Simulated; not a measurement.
Ta$_{2}$C: pressure against volume

Ta$_{2}$C, P-3m1, a = 3.122 Å, c = 4.961 Å. The structure is a COD entry; whether it is the stable form wasn't checked. The program: PBE, PAW, 420 eV, Γ-centred 18×18×8 mesh on 3 atoms, Gaussian smearing 0.10 eV; no spin polarisation. Shape and atoms are relaxed at each volume; pressure is positive in compression.

```
V (Å³/atom) P (GPa)
     12.286    43.01
     12.705        ?
     13.123    18.12
     13.542     8.33
     13.961     0.00
     14.380    -7.10
     14.799   -13.15
     15.357   -19.77
```

Take V0 = 13.961 Å³/atom, fit the third-order Birch–Murnaghan form to the other rows, and predict the missing pressure.

With the Eulerian strain f = ½[(V0/V)^(2/3) − 1] and y = P/[3f(1 + 2f)^(5/2)], the form is the line y = B0 + 1.5 B0 (B0′ − 4) f. Rows (f, y): 0.04447, 260.5; 0.02107, 258.6; 0.01026, 257.2; -0.00976, 254.7; -0.01906, 253.4; -0.03078, 251.0. Means f = 0.002700, y = 255.90; Σ(Δf)² = 0.003889, ΣΔfΔy = 0.4850; the slope is their ratio. y = 255.6 + 124.7 f GPa, so B0 = 255.6 GPa and B0′ = 4 + 2 × (124.7)/(3 × 255.6) = 4.33. At V = 12.705, f = 0.03243, y = 259.64 and P = 29.56 GPa. The run gave 29.59 GPa, so the fit is 0.03 GPa too low, within the rms miss on the fitted rows (0.05 GPa).

Spin–orbit coupling is left out, which can shift energies with elements as heavy as these.

Wall time of the runs with 3 atoms in the input, where recorded: PBE cell relaxation, 67 s on one thread of Intel Xeon Platinum 8488C (Sapphire Rapids); PBE fixed-volume relaxation (7 runs), 67 to 81 s each on one thread of Arm Neoverse V1. Each time covers all that its run computed. The hosts were shared, so the times are rough. The program was a development build.
